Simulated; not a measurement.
A plane-wave DFT run (scalar-relativistic PAW potentials unless the input names others): input and command.

```yaml
crystal:
  lattice:
    - [0.0, 2.9772324658, 2.9772324658]
    - [2.9772324658, 0.0, 2.9772324658]
    - [2.9772324658, 2.9772324658, 0.0]
  atoms:
    - { symbol: Sn, position: [0.5, 0.5, 0.5] }
    - { symbol: S, position: [0.0, 0.0, 0.0] }
basis:
  ecutwfc: 420
  ecutrho_ratio: 8
kpoints:
  mp_grid: { grid: [8, 8, 8] }
hamiltonian:
  xc: pbe
  dispersion: d3bj
scf:
  occupations: { method: gaussian, width: 0.02 }
output:
  forces: true
  eigenvalues: true
  stress: true
```

```bash
dft run input.yaml --threads 1 --pin off --max-ram 2560MiB --backend cpu --events-out ev --progress --plain --runs-dir out
```

Abridged log:
```
Basis set: ecut = 420 eV, 1037 PW (Γ), exchange–correlation on 80×80×80 points (8 copies of the dense FFT grid, shifted against one another)
Bands: 14, of which v1, the nominal top of the filled ones, is band 10 counted from 1 (9 counted from 0)
Symmetry: 48 space group operations
k-points: 29 of 512
SCF iter   1: F=—  HF=-6927.699133 eV  |F-HF|=—  |Δ(HF+E_count)|=         —  Δρ=6.69e-4  dr2=2.63e-4  ethr=1.77e-3  ⟨swp⟩=6.2  Hψ=2421  notcnv=0
SCF iter   2: F=—  HF=-6927.697860 eV  |F-HF|=—  |Δ(HF+E_count)|=   1.27e-3  Δρ=4.56e-4  dr2=1.21e-4  ethr=1.31e-6  ⟨swp⟩=2.9  Hψ=1011  notcnv=0
SCF iter   3: F=—  HF=-6927.697848 eV  |F-HF|=—  |Δ(HF+E_count)|=   1.23e-5  Δρ=1.80e-4  dr2=1.98e-5  ethr=6.07e-7  ⟨swp⟩=2.0  Hψ=652  notcnv=0
SCF iter   4: F=—  HF=-6927.697851 eV  |F-HF|=—  |Δ(HF+E_count)|=   3.45e-6  Δρ=6.87e-5  dr2=2.93e-6  ethr=9.89e-8  ⟨swp⟩=2.1  Hψ=541  notcnv=0
SCF iter   5: F=—  HF=-6927.697852 eV  |F-HF|=—  |Δ(HF+E_count)|=   9.13e-7  Δρ=3.36e-5  dr2=6.23e-7  ethr=1.46e-8  ⟨swp⟩=2.0  Hψ=498  notcnv=0
SCF iter   6: F=-6927.697852 eV  HF=-6927.697852 eV  |F-HF|=1.20e-7  |Δ(HF+E_count)|=   2.88e-7  Δρ=1.30e-5  dr2=9.37e-8  ethr=5.00e-10  ⟨swp⟩=3.8  Hψ=1605  notcnv=0
SCF 1 converged in 6 iterations: F = -6927.697852 eV  dr2 = 9.37e-8
SCF converged after 6 iterations
Free energy (F): -6927.697852 eV
Harris-Foulkes:  -6927.697852 eV  (|F-HF|=1.20e-7)
Internal energy: -6927.697852 eV  (E = F + TS)
E sigma→0 (E₀):  -6927.697852 eV
Fermi energy:    7.803831 eV
  E_disp       = -0.620972  (pairwise vdW)
--- Forces (eV/Å), atoms counted from 1 ---
  atom   1  Sn     0.00000000     0.00000000     0.00000000
  atom   2  S      0.00000000     0.00000000     0.00000000
--- Stress (GPa, compression-positive) ---
       -4.432861       0.000000       0.000000
        0.000000      -4.432861       0.000000
        0.000000       0.000000      -4.432861
  P = ⅓ Tr σ = -4.4329 GPa (-44.329 kbar)
```

Apart from outputs and empty bands, the input differs from a reference run on usual settings in basis.ecutrho_ratio: not typed → 8. The reference, at the same geometry (not necessarily relaxed), gave pressure -4.43 GPa, largest force 0.000 eV/Å, gap on the mesh 0.27 eV. This run converged in 6 SCF iterations (reference: 6) with an energy at zero smearing within 0.01 meV/atom of the reference's, pressure -4.43 GPa, largest force 0.000 eV/Å, gap on the mesh 0.27 eV.

Time: 0.81 s on 1 thread of Intel(R) Xeon(R) 6975P-C (Granite Rapids), on a shared host, peak memory 0.38 GiB.